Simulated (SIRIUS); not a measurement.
# In2Au (Fm-3m) in SIRIUS: equation of state, part 4 of 4

SIRIUS 7.12.0. The steps go on from the part before.

**7. Equation of state, PBEsol, 24.28 Å³/atom (volume scaled by 1.06)**

Contents of sirius.json:

```json
{
  "control": {
    "processing_unit": "cpu",
    "std_evp_solver_name": "lapack",
    "gen_evp_solver_name": "lapack",
    "verbosity": 2,
    "print_forces": false,
    "ortho_rf": true,
    "use_second_variation": true,
    "rmt_max": 3.0,
    "num_bands_to_print": 24,
    "save_wf": true
  },
  "parameters": {
    "electronic_structure_method": "full_potential_lapwlo",
    "xc_functionals": ["XC_GGA_X_PBE_SOL", "XC_GGA_C_PBE_SOL"],
    "core_relativity": "dirac",
    "valence_relativity": "iora",
    "num_fv_states": 48,
    "smearing": "fermi_dirac",
    "smearing_width": 0.0018374661,
    "pw_cutoff": 20,
    "gk_cutoff": 3.52,
    "lmax_apw": 11,
    "lmax_rho": 8,
    "lmax_pot": 8,
    "num_mag_dims": 0,
    "auto_rmt": 0,
    "ngridk": [7, 7, 7],
    "shiftk": [0, 0, 0],
    "num_dft_iter": 80,
    "energy_tol": 1e-07,
    "density_tol": 1e-05,
    "use_symmetry": true
  },
  "settings": {"tol_ne": 1e-10},
  "iterative_solver": {"type": "exact"},
  "mixer": {"type": "anderson", "beta": 0.5, "max_history": 8},
  "unit_cell": {
    "lattice_vectors": [[0.0, 6.2639909985, 6.2639909985], [6.2639909985, 0.0, 6.2639909985], [6.2639909985, 6.2639909985, 0.0]],
    "atom_types": ["Au", "In"],
    "atom_files": {"Au": "Au.json", "In": "In.json"},
    "atoms": {"Au": [[0.0, 0.0, 0.0]], "In": [[0.75, 0.75, 0.75], [0.25, 0.25, 0.25]]}
  }
}
```

Contents of Au.json:

```json
{
  "name": "gold",
  "symbol": "Au",
  "number": 79,
  "mass": 196.966569,
  "rmin": 1e-06,
  "rmt": 2.61,
  "nrmt": 800,
  "rinf": 13.44,
  "core": "1s2s2p3s3p3d4s4p4d",
  "valence": [
    {"basis": [{"enu": 0.01, "dme": 0, "n": 0, "auto": 0}, {"enu": 0.01, "dme": 1, "n": 0, "auto": 0}]},
    {"l": 0, "n": 1, "basis": [{"enu": 0.11, "dme": 0, "n": 0, "auto": 0}]},
    {"l": 1, "n": 2, "basis": [{"enu": 0.11, "dme": 0, "n": 0, "auto": 0}]},
    {"l": 2, "n": 3, "basis": [{"enu": 0.11, "dme": 0, "n": 0, "auto": 0}]},
    {"l": 3, "n": 4, "basis": [{"enu": 0.11, "dme": 0, "n": 0, "auto": 0}]},
    {"l": 4, "n": 5, "basis": [{"enu": 0.11, "dme": 0, "n": 0, "auto": 0}]}
  ],
  "lo": [
    {"l": 0, "basis": [{"enu": 0.11, "dme": 0, "n": 0, "auto": 0}, {"enu": 0.11, "dme": 1, "n": 0, "auto": 0}]},
    {
      "l": 0,
      "basis": [{"enu": -3.6444, "dme": 0, "n": 5, "auto": 1}, {"enu": -3.6444, "dme": 1, "n": 5, "auto": 1}]
    },
    {
      "l": 0,
      "basis": [{"enu": -3.6444, "dme": 1, "n": 5, "auto": 1}, {"enu": 0.11, "dme": 0, "n": 0, "auto": 0}]
    },
    {"l": 0, "basis": [{"enu": 0.11, "dme": 0, "n": 0, "auto": 0}, {"enu": 2.4588, "dme": 0, "n": 0, "auto": 0}]},
    {"l": 1, "basis": [{"enu": 0.11, "dme": 0, "n": 0, "auto": 0}, {"enu": 0.11, "dme": 1, "n": 0, "auto": 0}]},
    {
      "l": 1,
      "basis": [{"enu": -1.8679, "dme": 0, "n": 5, "auto": 1}, {"enu": -1.8679, "dme": 1, "n": 5, "auto": 1}]
    },
    {
      "l": 1,
      "basis": [{"enu": -1.8679, "dme": 1, "n": 5, "auto": 1}, {"enu": 0.11, "dme": 0, "n": 0, "auto": 0}]
    },
    {"l": 1, "basis": [{"enu": 0.11, "dme": 0, "n": 0, "auto": 0}, {"enu": 2.8111, "dme": 0, "n": 0, "auto": 0}]},
    {"l": 2, "basis": [{"enu": 0.11, "dme": 0, "n": 0, "auto": 0}, {"enu": 0.11, "dme": 1, "n": 0, "auto": 0}]},
    {"l": 2, "basis": [{"enu": 0.11, "dme": 1, "n": 0, "auto": 0}, {"enu": 0.11, "dme": 2, "n": 0, "auto": 0}]},
    {"l": 2, "basis": [{"enu": 0.11, "dme": 0, "n": 0, "auto": 0}, {"enu": 2.4, "dme": 0, "n": 0, "auto": 0}]},
    {"l": 3, "basis": [{"enu": 0.11, "dme": 0, "n": 0, "auto": 0}, {"enu": 0.11, "dme": 1, "n": 0, "auto": 0}]},
    {
      "l": 3,
      "basis": [{"enu": -2.6791, "dme": 0, "n": 4, "auto": 1}, {"enu": -2.6791, "dme": 1, "n": 4, "auto": 1}]
    },
    {
      "l": 3,
      "basis": [{"enu": -2.6791, "dme": 1, "n": 4, "auto": 1}, {"enu": 0.11, "dme": 0, "n": 0, "auto": 0}]
    },
    {"l": 3, "basis": [{"enu": 0.11, "dme": 0, "n": 0, "auto": 0}, {"enu": 3.5157, "dme": 0, "n": 0, "auto": 0}]},
    {"l": 4, "basis": [{"enu": 0.11, "dme": 0, "n": 0, "auto": 0}, {"enu": 0.11, "dme": 1, "n": 0, "auto": 0}]},
    {"l": 4, "basis": [{"enu": 0.11, "dme": 0, "n": 0, "auto": 0}, {"enu": 2.9285, "dme": 0, "n": 0, "auto": 0}]}
  ],
  "free_atom": [... radial grid and density of the free atom, the start of the SCF ...]
}
```

Contents of In.json:

```json
{
  "name": "indium",
  "symbol": "In",
  "number": 49,
  "mass": 114.818,
  "rmin": 1e-06,
  "rmt": 2.51,
  "nrmt": 800,
  "rinf": 19.56,
  "core": "1s2s2p3s3p3d",
  "valence": [
    {"basis": [{"enu": 0.01, "dme": 0, "n": 0, "auto": 0}, {"enu": 0.01, "dme": 1, "n": 0, "auto": 0}]},
    {"l": 0, "n": 1, "basis": [{"enu": 0.0541, "dme": 0, "n": 0, "auto": 0}]},
    {"l": 1, "n": 2, "basis": [{"enu": 0.11, "dme": 0, "n": 0, "auto": 0}]},
    {"l": 2, "n": 3, "basis": [{"enu": 0.11, "dme": 0, "n": 0, "auto": 0}]},
    {"l": 3, "n": 4, "basis": [{"enu": 0.11, "dme": 0, "n": 0, "auto": 0}]}
  ],
  "lo": [
    {
      "l": 0,
      "basis": [{"enu": 0.0541, "dme": 0, "n": 0, "auto": 0}, {"enu": 0.0541, "dme": 1, "n": 0, "auto": 0}]
    },
    {
      "l": 0,
      "basis": [{"enu": -4.1673, "dme": 0, "n": 4, "auto": 1}, {"enu": -4.1673, "dme": 1, "n": 4, "auto": 1}]
    },
    {
      "l": 0,
      "basis": [{"enu": -4.1673, "dme": 1, "n": 4, "auto": 1}, {"enu": 0.0541, "dme": 0, "n": 0, "auto": 0}]
    },
    {
      "l": 0,
      "basis": [{"enu": 0.0541, "dme": 0, "n": 0, "auto": 0}, {"enu": 2.5938, "dme": 0, "n": 0, "auto": 0}]
    },
    {"l": 1, "basis": [{"enu": 0.11, "dme": 0, "n": 0, "auto": 0}, {"enu": 0.11, "dme": 1, "n": 0, "auto": 0}]},
    {
      "l": 1,
      "basis": [{"enu": -2.6547, "dme": 0, "n": 4, "auto": 1}, {"enu": -2.6547, "dme": 1, "n": 4, "auto": 1}]
    },
    {
      "l": 1,
      "basis": [{"enu": -2.6547, "dme": 1, "n": 4, "auto": 1}, {"enu": 0.11, "dme": 0, "n": 0, "auto": 0}]
    },
    {"l": 1, "basis": [{"enu": 0.11, "dme": 0, "n": 0, "auto": 0}, {"enu": 3.0306, "dme": 0, "n": 0, "auto": 0}]},
    {"l": 2, "basis": [{"enu": 0.11, "dme": 0, "n": 0, "auto": 0}, {"enu": 0.11, "dme": 1, "n": 0, "auto": 0}]},
    {
      "l": 2,
      "basis": [{"enu": -0.4803, "dme": 0, "n": 4, "auto": 1}, {"enu": -0.4803, "dme": 1, "n": 4, "auto": 1}]
    },
    {
      "l": 2,
      "basis": [{"enu": -0.4803, "dme": 1, "n": 4, "auto": 1}, {"enu": 0.11, "dme": 0, "n": 0, "auto": 0}]
    },
    {"l": 2, "basis": [{"enu": 0.11, "dme": 0, "n": 0, "auto": 0}, {"enu": 3.4115, "dme": 0, "n": 0, "auto": 0}]},
    {"l": 3, "basis": [{"enu": 0.11, "dme": 0, "n": 0, "auto": 0}, {"enu": 0.11, "dme": 1, "n": 0, "auto": 0}]},
    {"l": 3, "basis": [{"enu": 0.11, "dme": 0, "n": 0, "auto": 0}, {"enu": 2.8719, "dme": 0, "n": 0, "auto": 0}]}
  ],
  "free_atom": [... radial grid and density of the free atom, the start of the SCF ...]
}
```

Contents of sirius_start.json:

```json
{
  "control": {
    "processing_unit": "cpu",
    "std_evp_solver_name": "lapack",
    "gen_evp_solver_name": "lapack",
    "verbosity": 1,
    "print_forces": false,
    "ortho_rf": true,
    "use_second_variation": true,
    "rmt_max": 3.0,
    "num_bands_to_print": 24,
    "save_wf": false
  },
  "parameters": {
    "electronic_structure_method": "full_potential_lapwlo",
    "xc_functionals": ["XC_LDA_X", "XC_LDA_C_PW"],
    "core_relativity": "dirac",
    "valence_relativity": "iora",
    "num_fv_states": 48,
    "smearing": "fermi_dirac",
    "smearing_width": 0.0055123983,
    "pw_cutoff": 20,
    "gk_cutoff": 2.82,
    "lmax_apw": 11,
    "lmax_rho": 8,
    "lmax_pot": 8,
    "num_mag_dims": 0,
    "auto_rmt": 0,
    "ngridk": [3, 3, 3],
    "shiftk": [0, 0, 0],
    "num_dft_iter": 30,
    "energy_tol": 0.01,
    "density_tol": 0.05,
    "use_symmetry": true
  },
  "settings": {"tol_ne": 1e-10},
  "iterative_solver": {"type": "exact"},
  "mixer": {"type": "anderson", "beta": 0.5, "max_history": 8},
  "unit_cell": {
    "lattice_vectors": [[0.0, 6.2639909985, 6.2639909985], [6.2639909985, 0.0, 6.2639909985], [6.2639909985, 6.2639909985, 0.0]],
    "atom_types": ["Au", "In"],
    "atom_files": {"Au": "Au.json", "In": "In.json"},
    "atoms": {"Au": [[0.0, 0.0, 0.0]], "In": [[0.75, 0.75, 0.75], [0.25, 0.25, 0.25]]}
  }
}
```

Potentials or basis: all-electron FP-LAPW, apw+lo standard.

Command:

```
$ OMP_NUM_THREADS=1 sirius.scf --input=sirius_start.json --output=start.json
$ OMP_NUM_THREADS=1 sirius.scf --input=sirius.json --output=output.json --task=1
```

The log of the run:

```text
[info] SIRIUS version : 7.12.0
[info] number of MPI ranks           : 1
[info] MPI grid                      : 1 1
[info] maximum number of OMP threads : 1
[fft] FFT context for density and potential
[fft] =====================================
[fft]   plane wave cutoff                     : 20
[fft]   grid size                             : 60 60 60   total : 216000
[fft]   grid limits                           : -29 30   -29 30   -29 30
[fft]   number of G-vectors within the cutoff : 66299
[fft]   number of G-shells                    : 1700
[fft] FFT context for coarse grid
[fft] =====================================
[fft]   plane wave cutoff                     : 7.04
[fft]   grid size                             : 24 24 24   total : 13824
[fft]   grid limits                           : -11 12   -11 12   -11 12
[fft]   number of G-vectors within the cutoff : 2891
[fft]   number of G-shells                    : 104
[unit cell] lattice vectors
[unit cell]   a1 :       0.0000000000      6.2639909985      6.2639909985
[unit cell]   a2 :       6.2639909985      0.0000000000      6.2639909985
[unit cell]   a3 :       6.2639909985      6.2639909985      0.0000000000
[unit cell] reciprocal lattice vectors
[unit cell]   b1 :      -0.5015321150      0.5015321150      0.5015321150
[unit cell]   b2 :       0.5015321150     -0.5015321150      0.5015321150
[unit cell]   b3 :       0.5015321150      0.5015321150     -0.5015321150
[unit cell] unit cell volume :       491.56773630 [a.u.^3]
[unit cell] 1/sqrt(omega)    :         0.04510330
[... 414 lines left out ...]
[diagonalize] ik:   16   -4.022182   -4.022173   -3.688487   -2.697641   -2.697175   -2.697175   -2.697175   -2.696810   -2.696809   -2.696809   -2.497592   -2.497561   -2.497542   -2.497490   -2.497471   -2.497440   -1.898724   -1.898720   -1.898720   -0.324781   -0.322849   -0.319529   -0.319145   -0.318621
[diagonalize] ik:   17   -4.022179   -4.022176   -3.688487   -2.697641   -2.697175   -2.697175   -2.697175   -2.696810   -2.696809   -2.696809   -2.497589   -2.497571   -2.497533   -2.497501   -2.497462   -2.497444   -1.898725   -1.898722   -1.898721   -0.322810   -0.321736   -0.319870   -0.319052   -0.318260
[diagonalize] ik:   18   -4.022180   -4.022175   -3.688487   -2.697640   -2.697175   -2.697175   -2.697175   -2.696809   -2.696809   -2.696809   -2.497596   -2.497595   -2.497564   -2.497467   -2.497436   -2.497435   -1.898726   -1.898720   -1.898719   -0.324257   -0.323522   -0.320799   -0.318303   -0.317822
[diagonalize] ik:   19   -4.022178   -4.022177   -3.688487   -2.697641   -2.697176   -2.697175   -2.697175   -2.696810   -2.696810   -2.696809   -2.497603   -2.497592   -2.497536   -2.497500   -2.497443   -2.497432   -1.898726   -1.898724   -1.898721   -0.322523   -0.322299   -0.322008   -0.319823   -0.317598
[generate_core_charge_density] atom class : 0
[generate_core_charge_density]   n,l,k : 1 0 1  energy :       -2962.84246921
[generate_core_charge_density]   n,l,k : 2 0 1  energy :        -522.14563160
[generate_core_charge_density]   n,l,k : 2 1 1  energy :        -500.67043495
[generate_core_charge_density]   n,l,k : 2 1 2  energy :        -433.23466258
[generate_core_charge_density]   n,l,k : 3 0 1  energy :        -123.01555118
[generate_core_charge_density]   n,l,k : 3 1 1  energy :        -113.37053819
[generate_core_charge_density]   n,l,k : 3 1 2  energy :         -98.48946462
[generate_core_charge_density]   n,l,k : 3 2 2  energy :         -82.49192232
[generate_core_charge_density]   n,l,k : 3 2 3  energy :         -79.29300156
[generate_core_charge_density]   n,l,k : 4 0 1  energy :         -26.47026590
[generate_core_charge_density]   n,l,k : 4 1 1  energy :         -22.35966917
[... 37 lines left out ...]
[find] valence_eval_sum               :    -107.61775814
[find] core_eval_sum                  :  -18695.24169322
[find] kinetic energy                 :   34230.23370658
[find] enuc                           :  -38286.79869637
[find] <rho|V^{XC}>                   :    -888.12998697
[find] <rho|E^{XC}>                   :    -674.83496711
[find] <mag|B^{XC}>                   :       0.00000000
[find] <rho|V^{H}>                    :  -52144.96317096
[find] smearing (-TS)                 :      -0.00039737
[find] SCF correction                 :       0.00008405
[find] Total energy                   :  -30803.88145834 (Ha),  -61607.76291668 (Ry)
[find] Free energy (E-TS)             :  -30803.88185571 (Ha),  -61607.76371142 (Ry)
[find] band gap (eV)                  :       0.00000000
[find] Efermi                         :       0.22225855
[find] iteration : 7, RMS (target) : 5.0991e-06 (1.0000e-05) , energy difference (target) : 4.4121e-08 (1.0000e-07)
[find] converged after 8 SCF iterations!
[find] Charges and magnetic moments
[find] --------------------------------------------------------------------------------
[find] atom      charge    core leakage
[find] --------------------------------------------------------------------------------
[find]    0   77.833655    1.246137e-08
[find]    1   47.145260    3.560249e-10
[find]    2   47.145260    3.560249e-10
[find] total core leakage    : 1.31734226e-08
[find] interstitial charge   : 4.875817
[find] total charge          : 176.999993
[find] Energy
[find] --------------------------------------------------------------------------------
[find] valence_eval_sum               :    -107.61775814
[find] core_eval_sum                  :  -18695.24169322
[find] kinetic energy                 :   34230.23370658
[find] enuc                           :  -38286.79869637
[find] <rho|V^{XC}>                   :    -888.12998697
[find] <rho|E^{XC}>                   :    -674.83496711
[find] <mag|B^{XC}>                   :       0.00000000
[find] <rho|V^{H}>                    :  -52144.96317096
[find] smearing (-TS)                 :      -0.00039737
[find] SCF correction                 :       0.00008405
[find] Total energy                   :  -30803.88145834 (Ha),  -61607.76291668 (Ry)
[find] Free energy (E-TS)             :  -30803.88185571 (Ha),  -61607.76371142 (Ry)
[find] band gap (eV)                  :       0.00000000
[find] Efermi                         :       0.22225855
```

Wall time 78 s (1 thread of AMD EPYC 9R45 (Zen 5), shared host); peak memory 0.65 GiB.

Results:

| Item | Value |
| --- | --- |
| Free energy | -838216.3271 eV |
| Band gap on the k mesh | none (metal or under the smearing width) |
| All electrons inside the program's atomic spheres | Au 77.83; In 47.15 (radii Au 2.61, In 2.51 bohr) |

**8. Equation of state, PBEsol**

No new run: the results of the series are fitted here.

Results:

```
Equilibrium volume                      : 23.43 Å³/atom
Bulk modulus                            : 60 GPa
Pressure derivative of the bulk modulus : 6.9 (rough: it moves with the points fitted)
```

Energy against volume, from the lowest point:
| volume (Å³/atom) | energy (meV/atom) |
| --- | --- |
| 21.532 | 36.14 |
| 21.990 | 19.43 |
| 22.448 | 8.85 |
| 22.907 | 2.68 |
| 23.365 | 0.00 |
| 23.823 | 1.21 |
| 24.281 | 5.47 |

The run has no spin-orbit coupling, so splittings on Au are missing. Zero-point motion and thermal expansion aren't in these numbers.
